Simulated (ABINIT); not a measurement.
The system is NbRh.

```
Rh Nb
1.0
     2.84200    0.00000    0.00000
     0.00000    2.84200    0.00000
     0.00000    0.00000    3.80900
Rh Nb
1 1
Cartesian
  1.4210 1.4210 1.9045
  0.0000 0.0000 0.0000
```

Base run:

| Item | Value |
| --- | --- |
| Program | ABINIT 10.8.3 (patched build) |
| Functional | SCAN |
| Potentials or basis | JTH PAW PBE v2.0 |
| Cutoff | 517 eV |
| k mesh | 9 × 9 × 7 |
| Occupations | fermi-dirac, width 0.05 eV |
| Spin | no spin polarisation |

Its results: band gap on the k mesh none (metal or under the smearing width); pressure 1.0 GPa.

**Question.** After a change of settings the same cell gave: band gap on the k mesh none (metal or under the smearing width); pressure -5.9 GPa. Which change was it?
A. functional from SCAN to revPBE
B. functional from SCAN to PW91
C. functional from SCAN to RPBE
D. functional from SCAN to LDA

**Answer.** D.

Caveats: the PAW data sets were made with another functional, which shifts forces and pressure a little.

Runs at the PBE level aren't shown here.

Cost: 10 timed runs behind this (inputs of 2 atoms) took 35 s to 2 min of wall time each (median 39 s), on one thread of Arm Neoverse V1. Among them: LDA single point, 35 s; revPBE single point, 36 s; PW91 single point, 40 s; SCAN single point, 2 min. This isn't a like-for-like benchmark. The hosts were shared with other jobs.
